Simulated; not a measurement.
**Property card for LiVS$_{2}$**

Method: DFT PBE, scalar-relativistic, plane waves, PAW.

Plane waves to 420 eV, a k mesh through Γ of 15×15×8 on the computed 4-atom cell and Gaussian smearing (0.10 eV); collinear spin from starting moments 0 1.84 0 0 μB.

The structure is relaxed at this level of theory with its symmetry kept. Whether it is the stable form of this composition wasn't checked.

Space group P-3m1 (No. 164). a = 3.479 Å, b = 3.479 Å, c = 6.048 Å, α = 90.00°, β = 90.00°, γ = 120.00°
```
atom site symmetry x y z
  Li    1b      -3m.  0.0000  0.0000  0.5000
   V    1a      -3m.  0.0000  0.0000  0.0000
   S    2d       3m.  0.3333  0.6667  0.2297
```

| Property | Result |
| --- | --- |
| Space group | P-3m1 (No. 164) |
| Volume per atom | 15.85 Å³ |
| Formation energy from the elements' standard states (uncorrected) | -1.102 eV/atom |
| Kohn–Sham band gap | none (metal) |
| Density of states at the Fermi level | 3.26 states/eV per cell |
| Löwdin character within 0.5 eV of the Fermi level | V 3d 81 %, S 3p 16 % |
| Bader charges (e) | Li (1 in the cell) 0.88, V (1 in the cell) 1.44, S (2 in the cell) -1.16 |
| Total moment | 2.00 μB per cell |
| Site moments (μB; atoms counted from 1 over the whole cell) | V (atom 2) 1.67 |

Only this magnetic start was tried.

Cost: 9 runs of about 19 core-minutes in all, on Arm Neoverse V2 (shared hosts).